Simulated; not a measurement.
AgAsSe₂ (started from an entry of an open crystallographic database) was relaxed with 4 functionals in a plane-wave code, cell and atoms free, the symmetry of the start kept (meshes: PBE 8×8×8, r2SCAN 8×8×8, PBEsol 8×8×8, LDA 8×8×8). Calculated for a static, non-magnetic cell.

The LDA result:
```cif
data_structure
_symmetry_space_group_name_H-M 'P 1'
_symmetry_Int_Tables_number 1
_cell_length_a 6.6084
_cell_length_b 6.6084
_cell_length_c 6.6084
_cell_angle_alpha 33.855
_cell_angle_beta 33.855
_cell_angle_gamma 33.855
_cell_volume 79.82
loop_
_atom_site_label
_atom_site_type_symbol
_atom_site_fract_x
_atom_site_fract_y
_atom_site_fract_z
_atom_site_occupancy
Ag1 Ag 0.50000 0.50000 0.50000 1
As1 As 0.00000 0.00000 0.00000 1
Se1 Se 0.25158 0.25158 0.25158 1
Se2 Se 0.74842 0.74842 0.74842 1
```

It is trigonal, R-3m (No. 166); conventional cell a = 3.848 Å, c = 18.671 Å, 19.95 Å³ an atom. Around Ag lie 6 Se at 2.73 Å; around As lie 6 Se at 2.70 Å; around Se lie 3 As at 2.70 Å and 3 Ag at 2.73 Å.

(1) Order the functionals by the relaxed volume, smallest first.
A. PBEsol
B. LDA
C. r2SCAN
D. PBE

(2) What lattice does r2SCAN give?

(3) What lattice does PBEsol give?

(4) Held at the r2SCAN cell, what mean stress do LDA and PBE find, and does its sign point to their own minimum?

The cell is metallic with PBE, PBEsol, LDA, and these meshes limit the relaxed cells of a metal.

Answers

(1) B (19.95 Å³/atom), A (20.53 Å³/atom), C (21.45 Å³/atom), D (21.83 Å³/atom).

(2) a = 3.895 Å, c = 19.589 Å; the volume differs by +7.5 % from LDA's. Ag is surrounded by 6 Se at 2.83 Å; As is surrounded by 6 Se at 2.73 Å; Se is surrounded by 3 As at 2.73 Å and 3 Ag at 2.83 Å.

(3) a = 3.872 Å, c = 18.975 Å; the volume differs by +2.9 % from LDA's. Ag is surrounded by 6 Se at 2.77 Å; As is surrounded by 6 Se at 2.71 Å; Se is surrounded by 3 As at 2.71 Å and 3 Ag at 2.77 Å.

(4) Yes. LDA -4.89 GPa, and its relaxed volume is -7.0 % from r2SCAN's; PBE +1.28 GPa, and its relaxed volume is +1.8 % from r2SCAN's. Compression counts positive, so a positive stress asks for a larger cell.

Wall-clock times with 4 atoms in the input: LDA single point, 14 s; PBE band structure, 18 s; LDA relaxation, 57 s; PBEsol relaxation, 65 s; PBE relaxation, 71 s; r2SCAN relaxation, 1.8 min. They ran on 2 threads (processor not recorded). Launch command: `dft run input.yaml --threads 2 --pin off --max-ram 2211MiB --backend cpu --events-out ev --progress --plain --runs-dir out`. The times give a sense of scale, and aren't a controlled comparison. The program was a development build.
